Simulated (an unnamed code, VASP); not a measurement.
**TiCo3 in VASP and in the unnamed code**

```
CELL_PARAMETERS angstrom
3.54703 0.00000 0.00000
0.00000 3.54703 0.00000
0.00000 0.00000 3.54703
ATOMIC_POSITIONS crystal
Co 0.50000 0.50000 0.00000
Co 0.50000 0.00000 0.50000
Co 0.00000 0.50000 0.50000
Ti 0.00000 0.00000 0.00000
```

Change from the starting cell: volume scaled by 0.98.

Alike in both runs: task single point; functional PBE; k mesh 8 × 8 × 8; occupations fermi-dirac, width 0.05 eV; collinear spin, ferromagnetic start.

|  | VASP | unnamed code |
| --- | --- | --- |
| version | VASP 6.6.1 | unnamed code |
| potentials or method | VASP PAW PBE potentials, release 64 (Co, Ti_sv) | unnamed-code PAW |
| plane-wave cutoff (eV) | 520 | 420 |
| valence electrons in the cell | 39 | 63 |

```tsv
	VASP	unnamed code	unnamed code less VASP
gap on the k mesh at the Fermi level (eV)	none	none	-
pressure (GPa)	5.1	9.8	+4.69
net moment per atom (μB)	0.16	0.60	+0.431
size of the moment on the site where the two differ most (μB)	0.26	0.96	+0.701
```

The net moments differ so much that the two runs ended in different magnetic states, which moves the other rows too. Site moments also hang on the region over which each program counts them. A gap of «none» marks a metal or a gap that the smearing closes. The two sets of potentials don't hold the same shells in valence.

Caveats: the starting moments weren't kept (unnamed code).

Cost of the runs:

- unnamed code: 7 s of wall time on 2 threads of an Arm Neoverse V2, started by `dft run input.yaml --threads 2 --pin off --max-ram 5120MiB --backend cpu --events-out ev --progress --plain --runs-dir out`.

Each time is that of a single run on a host shared with other jobs, which can slow it. A run may also have computed things that aren't shown. The unnamed code was a development build. These times show the scale of the cost.
